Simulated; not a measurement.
Runs of the program on SiNi. It takes space group Pmmn (No. 59, orthorhombic). The conventional cell has a = 2.943 Å, b = 3.280 Å, c = 4.677 Å, α = 90.00°, β = 90.00°, γ = 90.00°. Around Ni (site symmetry mm2) lie 6 Si at 2.34 to 2.37 Å and 4 Ni at 2.65 Å. Si (site symmetry mm2) has 6 Ni at 2.34 to 2.37 Å and 4 Si at 2.65 Å as nearest neighbours. The cell is a database's computed one.

```csv
fixed moment (μB),pressure (GPa),moment (μB),largest force (eV/Å)
4.0,28.9,4.00,0.84
1.0,9.2,1.00,0.27
2.5,18.0,2.50,(b)
1.5,11.5,1.50,0.45
2.0,(a),2.00,(c)
```

Alike in all rows: task single point; level PBE; potentials or basis built-in PAW; spin collinear, ferromagnetic start; cell as given; k mesh 8 × 7 × 5; cutoff (eV) 420; smearing fermi-dirac 0.05 eV.

**Question.** Fill in the values left out.

**Answer.** (a) 14.8; (b) 0.69; (c) 0.52.

Caveats: the total moment is fixed, so each spin has its own Fermi level; the thresholds are loose for stress; the pressure on the cell as given is tens of GPa (some runs).

Cost: 5 timed runs behind this (PBE single point; inputs of 4 atoms) took 5 to 7.6 s of wall time each (median 5.7 s), on 2 threads of Arm Neoverse V1. The hosts were shared with other jobs. The program was a development build.
